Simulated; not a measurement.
**N-14 nuclear quadrupole resonance in BeH8N2O10**

Cell: a structure deposited in the COD whose atoms were relaxed with PBE, the cell held.

```cif
data_BeH8N2O10
_symmetry_space_group_name_H-M 'I-42d'
_symmetry_Int_Tables_number 122
_cell_length_a 11.6360
_cell_length_b 11.6360
_cell_length_c 6.2520
_cell_angle_alpha 90.000
_cell_angle_beta 90.000
_cell_angle_gamma 90.000
loop_
_atom_site_label
_atom_site_type_symbol
_atom_site_symmetry_multiplicity
_atom_site_Wyckoff_symbol
_atom_site_fract_x
_atom_site_fract_y
_atom_site_fract_z
Be Be 4 b 0.0000 0.0000 0.5000
H3 H 16 e 0.0143 0.1387 0.2399
H11 H 16 e 0.3540 0.1141 0.1010
N N 8 d 0.1894 0.2500 0.1250
O23 O 16 e 0.3900 0.0364 0.1057
O31 O 8 d 0.2997 0.2500 0.1250
O35 O 16 e 0.1374 0.1571 0.0945
```

One atom of each set is listed; the run and its k-mesh use a cell of 42 atoms with edges of 8.80, 8.80, 8.80 Å.

Level of theory: DFT, PBE, plane waves and PAW, scalar-relativistic, 420 eV cutoff, Γ-centred 4×4×4 k-points, Fermi–Dirac smearing 0.02 eV.

N-14: I = 1, Q = 20.44 mb (year-2017 value). Static lattice, zero field.

Task: The simulated lines lie at 0.0969, 0.376, 0.473 MHz. What are |C_Q|, η and |V_zz| at N?

Result: For I = 1 the lines are ν± = (3/4)|C_Q|(1 ± η/3) and ν₀ = |C_Q|η/2. Here |C_Q| = 0.566 MHz, η = 0.34 and |V_zz| = 1.14 × 10²¹ V/m². The calculation gives V_zz negative; the lines don't show the sign. The site has 3 O at 1.25–1.28 Å.

At N V_zz stands upright on the plane through its three neighbours (within 6°).

The entry's hydrogen positions were far off; the other atoms hardly move on relaxation.

The run behind this (42 atoms in its input) needed 7.9 min (wall time) on one thread of Arm Neoverse V2. Launch command: `dft run input.yaml --threads 1 --pin off --max-ram 3072MiB --backend cpu --events-out ev --progress --plain --runs-dir out`. The host was shared with other jobs. The program was a development build.
